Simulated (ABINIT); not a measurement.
The system is Se.

```
Se
1.0
     4.36620    0.00000    0.00000
    -2.18310    3.78124    0.00000
     0.00000    0.00000    4.95360
Se
3
Direct
  0.77460 0.77460 0.00000
  0.00000 0.22540 0.66667
  0.22540 0.00000 0.33333
```

- Program: ABINIT 10.8.3 (patched build)
- Task: relaxation of cell and atoms
- Functional: LDA
- Potentials or basis: JTH PAW LDA v2.0
- Cutoff: 408 eV
- k mesh: 5 × 5 × 4
- Occupations: fermi-dirac, width 0.05 eV
- Spin: no spin polarisation

At the start: pressure -1.2 GPa; volume 27.26 Å³/atom.

**Question.** Where does the relaxation end?

**Answer.** Over 15 steps the energy falls by 53.5 meV/atom and the volume is 22.96 Å³/atom (-15.8 %); space group P3_121 (No. 152, to 0.05 Å).

The path:
```
step  energy change (eV)  largest force (eV/Å)  pressure (GPa)  volume (Å³)
   1              0.0000                0.2442           -1.24        81.78
   2             -0.0049                0.2422           -1.21        81.47
   3              0.0965                0.3775           11.40        59.94
   4             -0.1021                0.1571           -0.40        74.66
   5             -0.1283                0.1434            0.46        71.67
   6             -0.1390                0.1012            1.73        68.35
   7             -0.1435                0.0624            1.23        68.80
   8             -0.1530                0.0890           -0.10        69.30
   9             -0.1544                0.1161           -0.28        69.16
  10             -0.1561                0.1276           -0.38        68.94
  11             -0.1581                0.1113           -0.38        68.78
  12             -0.1599                0.0598           -0.24        68.76
  13             -0.1605                0.0108           -0.06        68.85
  14             -0.1606                0.0003            0.00        68.88
  15             -0.1606                0.0000            0.00        68.89
```

Final structure:
```
Se
1.0
     3.94048    0.00000    0.00000
    -1.97024    3.41256    0.00000
     0.00000    0.00000    5.12279
Se
3
Direct
  0.74378 0.74378 0.00000
  0.00000 0.25622 0.66667
  0.25622 0.00000 0.33333
```

Caveat: the volume moved by over 15 %; the volume moved by -16 % from the deposited cell, more than functionals usually miss.

Run time: a run of the LDA cell relaxation behind this (3 atoms in its input) needed 37 s of wall time on 4 MPI ranks of Arm Neoverse V2. Launch command: `mpirun --bind-to none -np 4 abinit run.abi > log 2>&1`. The host was shared, so the time is rough.
